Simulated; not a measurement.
Runs of the program on TiP. The structure is hexagonal, space group P6_3/mmc (No. 194). The conventional cell has a = 4.234 Å, b = 4.234 Å, c = 4.871 Å, α = 90.00°, β = 90.00°, γ = 120.00°. Ti (site symmetry -6m2) is surrounded by 5 P at 2.44 Å. Around P (site symmetry -6m2) lie 5 Ti at 2.44 Å. The cell comes from a database or a generator and needn't be the stable form of this composition.

| task | level | cell | k mesh | points for each segment of the path | mesh quality | gap on the mesh (eV) | pressure (GPa) | relaxed volume (Å³/atom) |
| --- | --- | --- | --- | --- | --- | --- | --- | --- |
| relaxation of cell and atoms | PBE0 | relaxed | 4 × 4 × 4 | - | coarse | none | 0.0 | 18.43 |
| relaxation of cell and atoms | HSE06 | relaxed | 4 × 4 × 4 | - | coarse | none | 0.0 | 18.49 |
| single point | PBE0 | as given | 6 × 6 × 4 | - | not flagged | none | (a) | - |
| band structure | HSE06 | as given | 6 × 6 × 4 | 4 | not flagged | none | -2.5 | - |

Alike in all rows: potentials or basis built-in PAW; no spin polarisation; cutoff (eV) 420; smearing fermi-dirac 0.05 eV.

**Question.** Estimate the missing entries.

**Answer.** (a) -2.7.

Caveats: some runs use coarse meshes; the PAW data sets come from PBE, with cores solved anew for the run's functional, which leaves a small shift of forces and pressure; the plane-wave basis is chosen anew once the cell has moved, so the energies of steps on either side of that aren't comparable (some runs); the thresholds are loose for stress (some runs).

A gap of «none» marks a metal or a gap under the smearing width.

Wall times with 4 atoms in the input: PBE0 single point, 43 s; HSE06 cell relaxation, 72 s; HSE06 band structure, 1.7 min; PBE0 cell relaxation, 1.8 min. They ran on one NVIDIA H100 GPU, with 2 threads of AMD EPYC 7R13 (Zen 3). This isn't a like-for-like benchmark. The hosts were shared, so the times are rough. The program was a development build.
